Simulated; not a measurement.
Method: DFT PBE, scalar-relativistic, plane waves, PAW. All cells share a 420 eV cutoff and Γ-centred k meshes spaced at most about 0.3 Å⁻¹ (2π included). No spin polarisation.

Each guess is relaxed in cell and atoms at zero pressure, on a coarse mesh first where it starts far from rest and then on a converged one. The steps can't lower the symmetry of the start, but it can rise. Energies are static (0 K, no zero-point motion).

Two unrelaxed guesses for La2S3:

A.

```
CELL_PARAMETERS angstrom
6.24582 0.00000 0.00000
-3.12291 5.40904 0.00000
0.00000 0.00000 4.39922
ATOMIC_POSITIONS crystal
La 0.33333 0.66667 0.77989
La 0.66667 0.33333 0.77989
S 0.50000 0.00000 0.06483
S 0.00000 0.50000 0.06483
S 0.50000 0.50000 0.06483
```

B.

```
CELL_PARAMETERS angstrom
4.00318 2.31124 3.18924
-4.00318 2.31124 3.18924
0.00000 -4.62247 3.18924
ATOMIC_POSITIONS crystal
La 0.81876 0.81876 0.81876
La 0.18124 0.18124 0.18124
S 0.00000 0.50000 0.00000
S 0.00000 0.00000 0.50000
S 0.50000 0.00000 0.00000
```

Question: Do they relax into the same structure? If not, which is lower?

Answer: No. A ends lower, by 0.74 eV/atom. A: P6mm at 29.7 Å³/atom → P6/mmm at 37.4 Å³/atom; B: R-3m at 35.4 Å³/atom → R-3m at 51.9 Å³/atom. Counting S atoms around La (those within 1.25 times the shortest such distance or 1.15 times the sum of covalent radii), the end of A has La 6 and the end of B has La 3. End of A. Conventional cell: a = 7.498 Å, c = 3.836 Å. Around La lie 6 S at 2.89 Å; S is surrounded by 4 La at 2.89 Å. End of B. Conventional cell: a = 8.561 Å, c = 12.257 Å. La has 3 S at 2.64 Å; around S lie 2 La at 2.64 Å.

Ends held by symmetry can be saddle points. Neither end is the lowest form computed: that has space group Pnma (No. 62), is reached from a Materials Project cell and lies 125 meV/atom below the better end. Weakly bound directions are ill-defined at this level, which has no dispersion term (R-3m), and this can change margins and order among such cells. Some candidate types were left out of the draw beforehand, so a known form may be missing.
